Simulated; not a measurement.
From a trial cell to the properties of ThRu₃B₂

**What was measured.** A cell as deposited of hexagonal ThRu3B2 (space group P6/mmm), temperature not stated, from the Crystallography Open Database (1980, doi:10.1021/ic50213a022), has a, c = 5.528, 3.070 Å and 13.54 Å³/atom.

Method: PBE, scalar-relativistic; no spin polarisation; PAW, 420 eV, 6×6×10 k-mesh, Gaussian smearing of 0.05 eV; PAW files: the program's generated set soft_2.

The chain of runs began from a cell as deposited in COD, expanded in volume.

Starting cell, 8 % over the database's volume:

```
Th B Ru
1.0
     5.67165    0.00000    0.00000
    -2.83582    4.91179    0.00000
     0.00000    0.00000    3.14978
Th B Ru
1 2 3
Cartesian
  0.0000 0.0000 0.0000
  0.0000 3.2745 0.0000
  2.8358 1.6373 0.0000
  2.8358 0.0000 1.5749
  1.4179 2.4559 1.5749
  -1.4179 2.4559 1.5749
```

The first steps of the search for zero pressure:

```
run  level  k-mesh        kind  V (Å³/atom)  P (GPa)  gap on the mesh (eV)
  1    PBE   4×4×6  fixed cell        14.62    -13.7                 metal
```

(1) At which volume does PBE reach zero pressure?

Answer:

(1) 13.64 Å³/atom, about 6.7 % under the start.

The steps that followed:

```
run  level  k-mesh                                   kind  V (Å³/atom)  P (GPa)  E − E(final) (meV/atom)  gap on the mesh (eV)
  2    PBE   4×4×6  shape and atoms relaxed, volume fixed        14.62    -13.8                        –                 metal
  3    PBE   4×4×6  shape and atoms relaxed, volume fixed        13.89     -4.1                        –                 metal
  4    PBE   4×4×6  shape and atoms relaxed, volume fixed        13.64      0.0                        –                 metal
  5    PBE  6×6×10  shape and atoms relaxed, volume fixed        13.64      0.1                      0.0                 metal
  6    PBE  6×6×10  shape and atoms relaxed, volume fixed        13.69     -0.8                      0.1                 metal
  7    PBE  6×6×10  shape and atoms relaxed, volume fixed        13.64      0.0                      0.0                 metal
```

Cell and atoms are those of this level's equilibrium.

The final structure (symmetry read at 0.01 Å). It takes space group P6/mmm (No. 191, hexagonal). Conventional cell: a = 5.545 Å, b = 5.545 Å, c = 3.074 Å, α = 90.00°, β = 90.00°, γ = 120.00°. Around Th (site symmetry 6/mmm) lie 2 Th at 3.07 Å and 12 Ru at 3.17 Å and 6 B at 3.20 Å. Around B (site symmetry -6m2) lie 6 Ru at 2.22 Å. Ru (site symmetry mmm) is surrounded by 4 B at 2.22 Å. (Neighbours are counted to 15 % beyond the shortest distance.)

```
atom  site  symmetry       x       y       z
  Th    1a     6/mmm  0.0000  0.0000  0.0000
   B    2c      -6m2  0.3333  0.6667  0.0000
  Ru    3g       mmm  0.5000  0.0000  0.5000
```

At the final geometry the gap, band path included, is zero (metallic). The equation of state gives B0 = 231 GPa and B0′ = 4.4. Against the elements' standard states, run alike and uncorrected, the formation energy is -0.50 eV/atom. The runs in the table took roughly 2.2 core-minutes.

**Against experiment.** PBE gives 5.545, 3.074 Å and 13.64 Å³/atom, +0.8 % in volume (+0.3 % in length) from the database's cell. PBE usually overestimates volumes by a few per cent.

These numbers lack spin–orbit coupling.
